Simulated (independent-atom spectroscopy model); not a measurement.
## KAs₄IO₆: ion backscattering

Material: KAs₄IO₆, density 4.212 g/cm³ (from a cell in the Crystallography Open Database). Simulated ion backscattering from a thin film (Rutherford cross sections with L'Ecuyer screening, mean atomic weights, no energy loss or resonances); ideal resolution, and atoms about as light as the ion give no peak.

Conditions: 2 MeV ⁴He ions, scattering angle 150°.

| energy (keV) | assignment | relative intensity | kinematic factor | cross section (b/sr) |
| --- | --- | --- | --- | --- |
| 770 | O | 7.9 | 0.3848 | 0.0850 |
| 1363 | K | 8.2 | 0.6815 | 0.526 |
| 1638 | As | 100.0 | 0.8191 | 1.60 |
| 1778 | I | 64.4 | 0.8889 | 4.13 |

**Question.** How do the shares of the listed intensity compare with the atomic fractions?

**Answer.** As: 55.4 % of the intensity, 33.3 % of the atoms; I: 35.7 % of the intensity, 8.3 % of the atoms; K: 4.5 % of the intensity, 8.3 % of the atoms; O: 4.4 % of the intensity, 50.0 % of the atoms. The Rutherford cross section grows roughly as Z².
